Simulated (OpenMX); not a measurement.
Crystal: InAs.

```
In As
1.0
     0.00000    2.87730    2.87730
     2.87730    0.00000    2.87730
     2.87730    2.87730    0.00000
In As
1 1
Direct
  0.50000 0.50000 0.50000
  0.00000 0.00000 0.00000
```

Measurements of this composition are mostly on another form, of space group No. 216.

- Program: OpenMX 3.8.5
- Task: single point
- Functional: PBE
- Potentials or basis: OpenMX 2013 PBE set, In7.0-s3p2d2, As7.0-s3p2d2, grid cutoff 500 Ry
- k mesh: 9 × 9 × 9
- Occupations: fermi-dirac, width 0.05 eV
- Spin: no spin polarisation

On this cell: pressure 1.1 GPa; largest force zero by symmetry; band gap on the k mesh none (metal or under the smearing width).

The same run follows on a disturbed copy (atoms moved at random, drawn with an rms of 0.05 Å):

```
In As
1.0
     0.00000    2.87730    2.87730
     2.87730    0.00000    2.87730
     2.87730    2.87730    0.00000
In As
1 1
Direct
  0.50926 0.50685 0.49117
  0.01443 0.00044 0.99679
```

Question: What does the disturbed cell give?

Answer: The energy (extrapolated to zero smearing) moves by +0.5 meV/atom; pressure 1.2 GPa; largest force 0.111 eV/Å; band gap on the k mesh none (metal or under the smearing width).

Forces on the atoms (eV/Å):
```
In  -0.001  0.080 -0.005
As  -0.001 -0.110 -0.013
```

The forces don't sum to zero, so they hold noise of the program's grid.

Caveats: the basis of atomic orbitals isn't converged, which shifts pressures, moduli and gaps.

Of two timed runs behind this (PBE single point; inputs of 2 atoms), the shorter took 84 s of wall time and the longer 88 s, on one thread of Arm Neoverse V1. Launch command: `openmx InAs.dat -nt 1 > InAs.std`. The hosts were shared with other jobs.
